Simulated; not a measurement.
Input and command of a plane-wave DFT calculation:

```yaml
crystal:
  lattice:
    - [3.9474182888, 0.0, 0.0]
    - [-1.9737091444, 3.4185645174, 0.0]
    - [0.0, 0.0, 4.8328806558]
  atoms:
    - { symbol: Co, position: [0.6666666667, 0.3333333333, 0.25] }
    - { symbol: Co, position: [0.0, 0.0, 0.5] }
    - { symbol: Co, position: [0.0, 0.0, 0.0] }
    - { symbol: Co, position: [0.3333333333, 0.6666666667, 0.75] }
    - { symbol: Ge, position: [0.3333333333, 0.6666666667, 0.25] }
    - { symbol: Ge, position: [0.6666666667, 0.3333333333, 0.75] }
basis:
  ecutwfc: 420
kpoints:
  mp_grid: { grid: [12, 12, 8] }
hamiltonian:
  xc: pbesol
scf:
  occupations: { method: gaussian, width: 0.1 }
output:
  forces: true
  stress: true
  eigenvalues: true
```

```bash
dft run input.yaml --threads 1 --pin off --max-ram 2560MiB --backend cpu --events-out ev --progress --plain --runs-dir out
```

Processor: Oxide Virtual Turin-like Processor (Zen 5), 1 thread, on a host shared with other jobs.

Problem. How long does it run, and how much memory does it take?

Solution. About 12 s on 1 thread of Oxide Virtual Turin-like Processor (Zen 5), on a shared host, peak memory 0.57 GiB. It solves 58 bands at 95 k points (the mesh reduced by the symmetry that the task leaves, which can be less than the crystal's) with about 1289 plane waves, in 8 SCF iterations.
